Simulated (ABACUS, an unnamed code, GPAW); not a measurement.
MnNi3: programs and potentials compared

```
CELL_PARAMETERS angstrom
3.59300 0.00000 0.00000
0.00000 3.59300 0.00000
0.00000 0.00000 3.59300
ATOMIC_POSITIONS crystal
Ni 0.50249 0.50054 0.00324
Ni 0.49944 0.01137 0.49249
Ni 0.98924 0.50058 0.49619
Mn 0.99879 0.00126 0.00342
```

Atoms were shifted at random by some hundredths of an Å from the given cell, which wasn't relaxed again for these runs.

Alike in all runs: task single point; functional PBEsol; k mesh 7 × 7 × 7; occupations fermi-dirac, width 0.05 eV; collinear spin, ferromagnetic start; no spin-orbit coupling. Pressure is positive in compression and, in plane waves, holds the error of the finite cutoff.

```tsv
program and potentials	plane-wave cutoff (eV)	notes	pressure (GPa)	net moment per atom (μB)	largest force (eV/Å)
unnamed code, all-electron LAPW, scalar-relativistic	-	-	-12.75	1.21	0.433
ABACUS, PseudoDojo NC SR 0.4.1 PBEsol standard, plane waves	1333	17.25 valence electrons an atom on average	?	?	?
GPAW, PAW data sets generated for this functional	600	15.75 valence electrons an atom on average; this data set often lies off other programs	-11.26	1.19	0.465
```

Task: Estimate from the other rows what the run with ABACUS, PseudoDojo NC SR 0.4.1 PBEsol standard, plane waves gave.

Result: Pressure -12.32 GPa; net moment per atom 1.22 μB; largest force 0.430 eV/Å. The other rows, which needn't bracket it: pressure -12.75 to -11.26; net moment per atom 1.19 to 1.21; largest force 0.433 to 0.465.

Wall time with 4 atoms in the input: PBEsol single point in the unnamed code, 4 min on 4 threads of Arm Neoverse V1. The hosts were shared with other jobs. The unnamed code was a development build.
